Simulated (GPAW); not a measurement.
# GaN (P6_3mc) in GPAW: settings compared

The runs below take GaN through relaxation of cell and atoms, with revTPSS, PBEsol+D3, revPBE+D4, BLYP+D4, BLYP+D3(BJ).

All numbers are computed with GPAW 26.7.0; they aren't measurements. Logs are shortened: lines on timing, memory, paths and dates and some standing lists are left out, and cuts for length are marked. The log counts tension as positive stress, the text compression.

### 1 The structure

Symmetry: P6_3mc, No. 186, hexagonal system. Conventional cell: a = 3.180 Å, b = 3.180 Å, c = 5.166 Å, α = 90.00°, β = 90.00°, γ = 120.00°. Around Ga (site symmetry 3m) lie 4 N at 1.94 to 1.95 Å. N (site symmetry 3m) has 4 Ga at 1.94 to 1.95 Å as nearest neighbours.

### 2 Relaxation of cell and atoms, revTPSS

run.py

```python
from ase.filters import FrechetCellFilter
from ase.io import read, write
from ase.optimize import FIRE
from gpaw import GPAW, PW

atoms = read('GaN.cif')

calc = GPAW(mode=PW(800),
            xc='MGGA_X_REVTPSS+MGGA_C_REVTPSS',
            kpts={'size': (7, 7, 4), 'gamma': True},
            occupations={'name': 'fermi-dirac', 'width': 0.05},
            nbands=18,
            convergence={'density': 1e-06, 'energy': 1e-06, 'eigenstates': 1e-10},
            eigensolver='davidson',
            maxiter=150,
            txt='gpaw.txt')
atoms.calc = calc
opt = FIRE(FrechetCellFilter(atoms), trajectory='relax.traj', logfile='-')
done = opt.run(fmax=0.05, steps=100)
calc.write('gs.gpw')
write('result.traj', atoms)
print('Converged:', done)
print('Cell:', atoms.cell.cellpar().round(4))
print('Volume:', round(atoms.get_volume(), 4))
print(atoms.get_scaled_positions().round(5))
```

GaN.cif

```cif
data_GaN
_cell_length_a 3.18000000
_cell_length_b 3.18000000
_cell_length_c 5.16600000
_cell_angle_alpha 90.00000000
_cell_angle_beta 90.00000000
_cell_angle_gamma 120.00000000
_space_group_name_H-M_alt 'P6_3mc'
_space_group_name_Hall 'P 6c -2c'
_space_group_IT_number 186
loop_
_space_group_symop_operation_xyz
'x,y,z'
'x-y,x,z+1/2'
'-y,x-y,z'
'-x,-y,z+1/2'
'-x+y,-x,z'
'y,-x+y,z+1/2'
'y,x,z+1/2'
'x,x-y,z'
'x-y,-y,z+1/2'
'-y,-x,z'
'-x,-x+y,z+1/2'
'-x+y,y,z'
loop_
_atom_site_label
_atom_site_type_symbol
_atom_site_symmetry_multiplicity
_atom_site_Wyckoff_symbol
_atom_site_fract_x
_atom_site_fract_y
_atom_site_fract_z
_atom_site_occupancy
Ga1 Ga 2 b 0.6666666667 0.3333333333 0.5000000000 1
N1 N 2 b 0.6666666667 0.3333333333 0.8750000000 1
```

Potentials or basis: GPAW PAW data sets (gpaw-data 1.2.1), pw.

Started as:

```bash
OMP_NUM_THREADS=1 python run.py
```

gpaw.txt:

```text
__  _  _
 | _ |_)|_||  |
 |__||  | ||/\| - 26.7.0

Input parameters:
  mode=PW(ecut=800.0),
  convergence={'density': 1e-06, 'energy': 1e-06, 'eigenstates': 1e-10},
  eigensolver=Davidson(niter=2),
  kpts=MonkhorstPack(size=(7, 7, 4), gamma=True),
  maxiter=150,
  nbands=18,
  occupations=Occupations(name='fermi-dirac', width=0.05),
  xc=XC(name='MGGA_X_REVTPSS+MGGA_C_REVTPSS')

Diagonalizing LCAO Hamiltonian
Converting LCAO to pw mode

           N

           Ga
        N

        Ga

Atoms  # Å, Bohr magnetons
|   | symbol |        x |        y |        z |    initial magnetic moments |
|---|--------|----------|----------|----------|-----------------------------|
| 0 |     Ga | 1.590000 | 0.917987 | 2.583000 | ( 0.0000,  0.0000,  0.0000) |
| 1 |     Ga | 0.000000 | 1.835974 | 0.000000 | ( 0.0000,  0.0000,  0.0000) |
| 2 |      N | 1.590000 | 0.917987 | 4.520250 | ( 0.0000,  0.0000,  0.0000) |
| 3 |      N | 0.000000 | 1.835974 | 1.937250 | ( 0.0000,  0.0000,  0.0000) |

Unit cell  # Å
| periodic |         x |        y |        z |  lengths |     angles |
|----------|-----------|----------|----------|----------|------------|
|      yes |  3.180000 | 0.000000 | 0.000000 | 3.180000 |  90.000000 |
|      yes | -1.590000 | 2.753961 | 0.000000 | 3.180000 |  90.000000 |
|      yes |  0.000000 | 0.000000 | 5.166000 | 5.166000 | 120.000000 |

Number of symmetries: 6
Symmetry operations  # r_c * U_cc + t_c -> r_c
|   | kind |            matrix            |
|---|------|------------------------------|
| 0 |  σ   |  1, 1, 0,  0,-1, 0,  0, 0, 1 |
| 1 |  E   |  1, 0, 0,  0, 1, 0,  0, 0, 1 |
| 2 |  C3  |  0, 1, 0, -1,-1, 0,  0, 0, 1 |
| 3 |  σ   |  0,-1, 0, -1, 0, 0,  0, 0, 1 |
| 4 |  σ   | -1, 0, 0,  1, 1, 0,  0, 0, 1 |
| 5 |  C3  | -1,-1, 0,  1, 0, 0,  0, 0, 1 |

BZ-sampling:
  Number of BZ points: 196
  Number of IBZ points: 28

  Monkhorst-Pack size: [7, 7, 4]
  Monkhorst-Pack shift: [0.0, 0.0, 0.125]

K-points  # in reciprocal-cell coordinates
|     |                                coordinates |     weight |
|-----|--------------------------------------------|------------|
|   0 | (  0.00000000,   0.00000000,   0.00000000) | 0.00510204 |
|   1 | (  0.00000000,   0.00000000,   0.25000000) | 0.01020408 |
|   2 | (  0.00000000,   0.00000000,   0.50000000) | 0.00510204 |
|   3 | (  0.14285714,   0.00000000,  -0.25000000) | 0.03061224 |
|   4 | (  0.14285714,   0.00000000,   0.00000000) | 0.03061224 |
|   5 | (  0.14285714,   0.00000000,   0.25000000) | 0.03061224 |
|   6 | (  0.14285714,   0.00000000,   0.50000000) | 0.03061224 |
|   7 | (  0.28571429,  -0.14285714,   0.00000000) | 0.03061224 |
|   8 | (  0.28571429,  -0.14285714,   0.25000000) | 0.06122449 |
[... 83 lines left out ...]
density mixing:
  MSR1-Mixer
  Pratt-step length: 0.05
  Maximum mixing coefficient: 0.75
  Old densities: 10
  SVD Regularization: 0.005
  Good broyden scale: 1.0
  Trust region scale: 1.0
  Backstep threshold: 4.0
  History deletion threshold: 6.0
  Fourier metric: weight=20.0, sigma=0.015

occupation numbers:
  Fermi-Dirac:
    width: 0.0500  # eV

poisson solver:
  ecut: 6400.0  # eV

xc functional:
  name: MGGA_X_REVTPSS+MGGA_C_REVTPSS with 2 nearest neighbor stencil

convergence criteria:
- Maximum integral of absolute [dens]ity change: 1e-06 electrons / valence electron
- Maximum [total energy] change in last 3 cyles: 1e-06 eV / valence electron
- Maximum integral of absolute [eigenst]ate change: 1e-10 eV^2 / valence electron
maximum number of iterations: 150

SCF iterations
|iter     | |      energy | eigst |  dens |
|---------|-|-------------|-------|-------|
|iter:   1| |  127.018922 | +1.92 |       |
|iter:   2| |   -7.054990 | +1.50 | -0.48 |
|iter:   3| |  -17.982549 | +0.30 | -0.62 |
|iter:   4| |  -16.193109 | -1.58 | -0.54 |
|iter:   5| |  -13.981314 | -0.87 | -0.62 |
|iter:   6| |  -14.138467 | -0.61 | -0.90 |
|iter:   7| |  -16.745932 | -0.68 | -1.09 |
|iter:   8| |  -20.942880 | -0.77 | -0.68 |
|iter:   9| |  -19.633781 | -2.50 | -0.47 |
|iter:  10| |  -13.718836 | +0.54 | -0.47 |
|iter:  11| |  -13.781656 | -1.19 | -0.85 |
|iter:  12| |  -13.797505 | -2.84 | -1.66 |
|iter:  13| |  -13.801846 | -3.42 | -2.16 |
|iter:  14| |  -13.802236 | -4.32 | -2.83 |
|iter:  15| |  -13.802243 | -5.65 | -3.58 |
|iter:  16| |  -13.802245c| -6.59 | -3.82 |
|iter:  17| |  -13.802245c| -7.82 | -4.55 |
|iter:  18| |  -13.802245c| -8.83 | -5.20 |
|iter:  19| |  -13.802245c| -9.85 | -5.63 |
|iter:  20| |  -13.802245c|-10.81c| -6.06c|

Converged in 20 steps
Energy contributions relative to reference atoms: (reference = -108732.786066)

Energy contributions:
  Kinetic:          63.550407
  Coulomb:         -55.413006
  Zero:              0.277008
  External:          0.000000
  Xc:              -22.216654
  Entropy:          -0.000000
  Spinorbit:         0.000000
  ----------------------------
  Free energy:     -13.802245
  Extrapolated:    -13.802245
[... 1238 lines left out ...]
|          1 |        -8.165 |     2.000 |
|          2 |        -1.070 |     2.000 |
|          3 |         4.662 |     2.000 |
|          4 |         4.662 |     2.000 |
|          5 |         5.618 |     2.000 |
[... 8 lines left out ...]
|         14 |        17.130 |     0.000 |
|         15 |        17.130 |     0.000 |
|        ... |               |           |
|         17 |        20.630 |     0.000 |

Gap: 1.413 eV
Transition (v -> c):
  (s=0, k=0, n=7, [0.00, 0.00, 0.00]) -> (s=0, k=0, n=8, [0.00, 0.00, 0.00])
No difference between direct/indirect transitions

Stress tensor  # eV/Ang^3
|         x |         y |         z |
|-----------|-----------|-----------|
|  0.017505 | -0.000000 |  0.000000 |
| -0.000000 |  0.017505 | -0.000000 |
|  0.000000 | -0.000000 |  0.020680 |

Forces  # eV/Ang
|       x |       y |        z |
|---------|---------|----------|
| 0.00000 | 0.00000 |  0.03671 |  # Ga   0
| 0.00000 | 0.00000 |  0.03702 |  # Ga   1
| 0.00000 | 0.00000 | -0.03730 |  # N    2
| 0.00000 | 0.00000 | -0.03717 |  # N    3

Interpolating wave functions to new cell

           N

        N  Ga

        Ga

Atoms  # Å, Bohr magnetons
|   | symbol |        x |        y |         z |    initial magnetic moments |
|---|--------|----------|----------|-----------|-----------------------------|
| 0 |     Ga | 1.628538 | 0.940237 |  2.639824 | ( 0.0000,  0.0000,  0.0000) |
| 1 |     Ga | 0.000000 | 1.880474 | -0.007168 | ( 0.0000,  0.0000,  0.0000) |
| 2 |      N | 1.628538 | 0.940237 |  4.639310 | ( 0.0000,  0.0000,  0.0000) |
| 3 |      N | 0.000000 | 1.880474 |  1.992148 | ( 0.0000,  0.0000,  0.0000) |

Unit cell  # Å
| periodic |         x |        y |        z |  lengths |     angles |
|----------|-----------|----------|----------|----------|------------|
|      yes |  3.257076 | 0.000000 | 0.000000 | 3.257076 |  90.000000 |
|      yes | -1.628538 | 2.820711 | 0.000000 | 3.257076 |  90.000000 |
|      yes |  0.000000 | 0.000000 | 5.293857 | 5.293857 | 120.000000 |

Number of symmetries: 6
Symmetry operations  # r_c * U_cc + t_c -> r_c
|   | kind |            matrix            |
|---|------|------------------------------|
| 0 |  σ   |  1, 1, 0,  0,-1, 0,  0, 0, 1 |
| 1 |  E   |  1, 0, 0,  0, 1, 0,  0, 0, 1 |
| 2 |  C3  |  0, 1, 0, -1,-1, 0,  0, 0, 1 |
| 3 |  σ   |  0,-1, 0, -1, 0, 0,  0, 0, 1 |
| 4 |  σ   | -1, 0, 0,  1, 1, 0,  0, 0, 1 |
| 5 |  C3  | -1,-1, 0,  1, 0, 0,  0, 0, 1 |
[... 1164 lines left out ...]
|          1 |        -8.120 |     2.000 |
|          2 |        -1.047 |     2.000 |
|          3 |         4.720 |     2.000 |
|          4 |         4.720 |     2.000 |
|          5 |         5.679 |     2.000 |
[... 8 lines left out ...]
|         14 |        17.243 |     0.000 |
|         15 |        17.243 |     0.000 |
|        ... |               |           |
|         17 |        20.723 |     0.000 |

Gap: 1.450 eV
Transition (v -> c):
  (s=0, k=0, n=7, [0.00, 0.00, 0.00]) -> (s=0, k=0, n=8, [0.00, 0.00, 0.00])
No difference between direct/indirect transitions

Stress tensor  # eV/Ang^3
|         x |         y |         z |
|-----------|-----------|-----------|
|  0.011500 | -0.000000 | -0.000000 |
| -0.000000 |  0.011500 | -0.000000 |
|  0.000000 |  0.000000 |  0.012354 |

Forces  # eV/Ang
|       x |        y |        z |
|---------|----------|----------|
| 0.00000 |  0.00000 |  0.00412 |  # Ga   0
| 0.00000 |  0.00000 |  0.00415 |  # Ga   1
| 0.00000 | -0.00000 | -0.00467 |  # N    2
| 0.00000 |  0.00000 | -0.00432 |  # N    3

Interpolating wave functions to new cell

           N

        N  Ga

        Ga

Atoms  # Å, Bohr magnetons
|   | symbol |        x |        y |         z |    initial magnetic moments |
|---|--------|----------|----------|-----------|-----------------------------|
| 0 |     Ga | 1.624552 | 0.937936 |  2.633774 | ( 0.0000,  0.0000,  0.0000) |
| 1 |     Ga | 0.000000 | 1.875871 | -0.005730 | ( 0.0000,  0.0000,  0.0000) |
| 2 |      N | 1.624552 | 0.937936 |  4.624766 | ( 0.0000,  0.0000,  0.0000) |
| 3 |      N | 0.000000 | 1.875871 |  1.985093 | ( 0.0000,  0.0000,  0.0000) |

Unit cell  # Å
| periodic |         x |         y |         z |  lengths |     angles |
|----------|-----------|-----------|-----------|----------|------------|
|      yes |  3.249104 |  0.000000 |  0.000000 | 3.249104 |  90.000000 |
|      yes | -1.624552 |  2.813807 | -0.000000 | 3.249104 |  90.000000 |
|      yes |  0.000000 | -0.000000 |  5.278902 | 5.278902 | 120.000000 |

Number of symmetries: 6
Symmetry operations  # r_c * U_cc + t_c -> r_c
|   | kind |            matrix            |
|---|------|------------------------------|
| 0 |  σ   |  1, 1, 0,  0,-1, 0,  0, 0, 1 |
| 1 |  E   |  1, 0, 0,  0, 1, 0,  0, 0, 1 |
| 2 |  C3  |  0, 1, 0, -1,-1, 0,  0, 0, 1 |
| 3 |  σ   |  0,-1, 0, -1, 0, 0,  0, 0, 1 |
| 4 |  σ   | -1, 0, 0,  1, 1, 0,  0, 0, 1 |
| 5 |  C3  | -1,-1, 0,  1, 0, 0,  0, 0, 1 |
[... 688 lines left out ...]
Gap: 1.496 eV
Transition (v -> c):
  (s=0, k=0, n=7, [0.00, 0.00, 0.00]) -> (s=0, k=0, n=8, [0.00, 0.00, 0.00])
No difference between direct/indirect transitions

Stress tensor  # eV/Ang^3
|         x |        y |         z |
|-----------|----------|-----------|
|  0.003428 | 0.000000 | -0.000000 |
|  0.000000 | 0.003428 |  0.000000 |
| -0.000000 | 0.000000 |  0.002631 |

Forces  # eV/Ang
|        x |        y |        z |
|----------|----------|----------|
| -0.00000 | -0.00000 | -0.01794 |  # Ga   0
| -0.00000 |  0.00000 | -0.01804 |  # Ga   1
| -0.00000 |  0.00000 |  0.01744 |  # N    2
| -0.00000 |  0.00000 |  0.01780 |  # N    3

# Writing to gs.gpw (mode='')
```

Run time: 30 min. Hardware: 1 thread of Arm Neoverse V1, shared host; peak memory 0.85 GiB.

Results:

```
Free energy                            : -13.9101 eV
Relaxed volume                         : 12.00 Å³/atom
Relaxed cell                           : a = 3.244 Å, b = 3.244 Å, c = 5.269 Å, α = 90.00°, β = 90.00°, γ = 120.00°
Space group after relaxing (to 0.05 Å) : P6_3mc (No. 186)
Energy gained by relaxing              : 27.0 meV/atom
Ionic steps                            : 14
Pressure after relaxing                : -0.5 GPa
Largest force after relaxing           : 0.018 eV/Å
Band gap on the k mesh                 : 1.50 eV, direct
```

Forces in eV/Å, atoms in the order of the input:
```
Ga   0.000  0.000 -0.018
Ga   0.000  0.000 -0.018
N    0.000  0.000  0.017
N    0.000  0.000  0.018
```

The path:
| step | energy change (eV) | largest force (eV/Å) | pressure (GPa) | volume (Å³) |
| --- | --- | --- | --- | --- |
| 1 | 0.0000 | 0.1830 | 12.54 | 45.24 |
| 2 | -0.0246 | 0.1145 | 10.91 | 45.54 |
| 3 | -0.0608 | 0.0139 | 7.97 | 46.11 |
| 4 | -0.0929 | 0.0704 | 4.27 | 46.90 |
| 5 | -0.1065 | 0.0980 | 0.37 | 47.80 |
| 6 | -0.1027 | 0.0373 | -2.97 | 48.66 |
| 7 | -0.1030 | 0.0347 | -2.90 | 48.64 |
| 8 | -0.1037 | 0.0297 | -2.75 | 48.60 |
| 9 | -0.1045 | 0.0227 | -2.53 | 48.54 |
| 10 | -0.1054 | 0.0141 | -2.24 | 48.46 |
| 11 | -0.1063 | 0.0047 | -1.89 | 48.37 |
| 12 | -0.1071 | 0.0051 | -1.49 | 48.26 |
| 13 | -0.1076 | 0.0129 | -1.04 | 48.15 |
| 14 | -0.1078 | 0.0180 | -0.51 | 48.01 |

Final structure:
```
Ga N
1.0
     3.24367    0.00000    0.00000
    -1.62183    2.80910    0.00000
     0.00000    0.00000    5.26921
Ga N
2 2
Direct
  0.66667 0.33333 0.49900
  0.33333 0.66667 0.99899
  0.66667 0.33333 0.87600
  0.33333 0.66667 0.37596
```

Levels at points of the mesh, in eV from the valence-band top:
| k point | band 6 | band 7 | band 8 | band 9 | band 10 | band 11 |
| --- | --- | --- | --- | --- | --- | --- |
| (0.00, 0.00, 0.00) | -0.02 | 0.00 | 0.00 | 1.50 | 4.00 | 8.98 |
| (0.00, 0.00, 0.50) | -0.51 | -0.50 | -0.50 | 3.97 | 3.97 | 8.34 |

Caveat: the data sets keep Ga 3d, Li 1s and Be 1s frozen, and some such compounds lay over 1.5 % in volume off other programs; the real-space grid changes only in steps as the cell moves; the PAW data sets were made with another functional, which shifts forces and pressure a little.

### 3 Relaxation of cell and atoms, PBEsol+D3

run.py

```python
from ase.calculators.mixing import SumCalculator
from ase.filters import FrechetCellFilter
from ase.io import read, write
from ase.optimize import LBFGS
from dftd3.ase import DFTD3
from gpaw import GPAW, PW, setup_paths

setup_paths.insert(0, '.')

atoms = read('GaN.xyz')

calc = GPAW(mode=PW(800),
            xc='PBEsol',
            kpts={'size': (7, 7, 4), 'gamma': True},
            occupations={'name': 'fermi-dirac', 'width': 0.05},
            nbands=18,
            convergence={'density': 1e-05, 'energy': 1e-05},
            maxiter=150,
            txt='gpaw.txt')
atoms.calc = SumCalculator([calc, DFTD3(method='pbesol', damping='d3zero')])
opt = LBFGS(FrechetCellFilter(atoms), trajectory='relax.traj', logfile='-')
done = opt.run(fmax=0.02, steps=40)
calc.write('gs.gpw')
write('result.traj', atoms)
print('Converged:', done)
print('Cell:', atoms.cell.cellpar().round(4))
print('Volume:', round(atoms.get_volume(), 4))
print(atoms.get_scaled_positions().round(5))
```

GaN.xyz

```xyz
4
Lattice="3.1800000000 0.0000000000 0.0000000000 -1.5900000000 2.7539607840 0.0000000000 0.0000000000 0.0000000000 5.1660000000" Properties=species:S:1:pos:R:3 pbc="T T T"
Ga     1.5900000002      0.9179869279      2.5830000000
Ga    -0.0000000002      1.8359738561      0.0000000000
N      1.5900000002      0.9179869279      4.5202500000
N     -0.0000000002      1.8359738561      1.9372500000
```

Potentials or basis: PAW data sets generated in the run's folder for this functional, pw.

Started as:

```bash
gpaw-setup -f PBEsol Ga N
OMP_NUM_THREADS=1 python run.py
```

It took 1.8 min on 1 thread of Arm Neoverse V1, shared host; peak memory 0.25 GiB.

It converged, with:

```yaml
Free_energy: -26.6237 eV
Relaxed_volume: 11.66 Å³/atom
Relaxed_cell: a = 3.210 Å, b = 3.210 Å, c = 5.227 Å, α = 90.00°, β = 90.00°, γ = 120.00°
Space_group_after_relaxing_to_0.05_Å: P6_3mc (No. 186)
Energy_gained_by_relaxing: 9.1 meV/atom
Ionic_steps: 6
Pressure_after_relaxing: 0.0 GPa
Largest_force_after_relaxing: 0.004 eV/Å
Band_gap_on_the_k_mesh: 1.83 eV, direct
Dispersion_energy_per_atom: -0.133 eV
```

Forces in eV/Å, atoms in the order of the input:
```
Ga   0.000  0.000  0.004
Ga   0.000  0.000  0.004
N    0.000  0.000 -0.004
N    0.000  0.000 -0.004
```

Stress tensor (GPa, compression positive):
```
-0.11  0.00  0.00
 0.00 -0.11  0.00
 0.00  0.00  0.09
```

The path:
```tsv
step	energy change (eV)	largest force (eV/Å)	pressure (GPa)	volume (Å³)
1	0.0000	0.1575	6.83	45.24
2	-0.0114	0.0719	5.60	45.48
3	-0.0338	0.1081	1.09	46.41
4	-0.0355	0.0803	0.34	46.57
5	-0.0363	0.0227	-0.08	46.66
6	-0.0363	0.0043	-0.04	46.65
```

Final structure:
```
Ga N
1.0
     3.21038    0.00000    0.00000
    -1.60519    2.78027    0.00000
     0.00000    0.00000    5.22685
Ga N
2 2
Direct
  0.66667 0.33333 0.49923
  0.33333 0.66667 0.99923
  0.66667 0.33333 0.87577
  0.33333 0.66667 0.37576
```

Levels at points of the mesh, in eV from the valence-band top:
| k point | band 6 | band 7 | band 8 | band 9 | band 10 | band 11 |
| --- | --- | --- | --- | --- | --- | --- |
| (0.00, 0.00, 0.00) | -0.03 | 0.00 | 0.00 | 1.83 | 4.14 | 9.07 |
| (0.00, 0.00, 0.50) | -0.52 | -0.52 | -0.52 | 4.16 | 4.16 | 8.35 |

Caveat: the data sets keep Ga 3d, Li 1s and Be 1s frozen, and some such compounds lay over 1.5 % in volume off other programs; the real-space grid changes only in steps as the cell moves. Zero-point motion and thermal expansion aren't in these numbers.

[end of part 1 of 2]
